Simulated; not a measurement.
# ZnS with Na replacing Zn: field gradients at two levels of theory

Cell: a supercell of ZnS (space group P6_3mc) built from a COD entry, with the ions relaxed around the defect (PBE).

Space group P3m1 (No. 156); a = 7.6454, c = 12.5200 Å, γ = 120.00°.

```csv
site,Wyckoff,site symmetry,x,y,z
Na,1a,3m.,0.0000,0.0000,0.0056
Zn2,3d,.m.,0.9983,0.4991,0.9996
Zn5,1a,3m.,0.0000,0.0000,0.5000
Zn6,3d,.m.,0.9997,0.4998,0.4995
Zn9,3d,.m.,0.1670,0.3340,0.2533
Zn11,1c,3m.,0.6667,0.3333,0.2481
Zn13,3d,.m.,0.3375,0.1687,0.7477
Zn14,1b,3m.,0.3333,0.6667,0.7500
S17,1a,3m.,0.0000,0.0000,0.2069
S18,3d,.m.,0.0015,0.5008,0.1870
S21,1a,3m.,0.0000,0.0000,0.6877
S22,3d,.m.,0.0018,0.5009,0.6849
S25,3d,.m.,0.1675,0.3350,0.4403
S27,1c,3m.,0.6667,0.3333,0.4364
S29,3d,.m.,0.3559,0.1779,0.9303
S30,1b,3m.,0.3333,0.6667,0.9376
```

One atom of each set is listed.

First run. All values are calculated (DFT, PBE, plane waves and PAW, scalar-relativistic, collinear spin, 420 eV cutoff, Γ-centred 3×3×2 k-points, Fermi–Dirac smearing 0.01 eV), not measured. Start moments as typed (μB): 1 on each Na, none on the rest.

```tsv
site	V_zz (10²¹ V/m²)	η	m (μB)
Na	-0.53	0.00	0.00
Zn2	-1.50	0.67	0.01
Zn5	0.31	0.00	0.00
Zn9	-1.63	0.69	0.00
Zn11	0.38	0.00	0.00
Zn13	-1.33	0.52	0.00
Zn14	-0.36	0.00	0.00
S17	-9.67	0.00	0.00
S21	-1.22	0.00	0.02
S22	-1.06	0.02	0.01
S25	-1.17	0.15	0.00
S27	0.085	0.00	0.00
S29	-6.36	0.10	0.07
S30	-0.27	0.00	0.01
```

Second run. The same atoms and settings, except that the functional is r2SCAN and the cutoff is 500 eV.

(1) Given the first result, estimate the second.

Answers

(1) 

```csv
site,V_zz,η,change of V_zz,m (μB)
Na,-0.57,0.00,-0.04,0.01
Zn2,-1.50,0.53,0.00,0.01
Zn5,0.33,0.00,+0.02,0.00
Zn9,-1.66,0.64,-0.03,0.00
Zn11,0.41,0.00,+0.03,0.00
Zn13,-1.25,0.59,+0.08,0.00
Zn14,-0.33,0.00,+0.03,0.00
S17,-9.21,0.00,+0.46,0.00
S21,-1.17,0.00,+0.05,0.03
S22,-1.02,0.08,+0.04,0.01
S25,-1.14,0.16,+0.03,0.00
S27,0.11,0.00,+0.02,0.00
S29,-5.43,0.09,+0.93,0.11
S30,-0.17,0.00,+0.10,0.02
```

The largest change of V_zz is on S29, from -6.36 to -5.43. In per cent, |V_zz| changes by -15 to -5 on S (all sites that start above 2). The table leaves out 2 of the 16 sites, with |V_zz| up to 0.54; their tensors move by 0.02 at most along any direction. The statements above cover all sites. The absolute magnetisation of the cell goes from 0.5 to 0.8 μB.

The defect repeats with the cell of 32 atoms, so it feels its images: sites between two images don't show the values beside a lone defect, and zeros or small values of η there can come from the images' arrangement. S and Zn carry a gradient in the pure host already, so the values there aren't the defect's effect alone. The relaxation keeps the site symmetry 3m of the start, so the impurity can move only along its axis; a distortion that would localise the partly filled state isn't explored. The defect cell has no gap above 0.1 eV on its mesh, so the values can hang on the smearing and the k-mesh. The run lost most of its start moments on Na; a state with other moments may lie lower.
For the second run: The program didn't check the stability of this electronic state in full, so a lower one may lie near. With these PAW files V_zz is typically within 2 to 3 % of all-electron values, but misses above 10 % occur on Zn.

Cost: of two timed runs behind this (inputs of 32 atoms), the shorter took 76 s of wall time and the longer 95 s, on 4 threads of AMD EPYC 9R45 (Zen 5). Launch command: `dft run input.yaml --threads 4 --pin off --max-ram 8192MiB --backend cpu --events-out ev --progress --plain --runs-dir out`. The machines were shared, so the times are rough. The program was a development build.
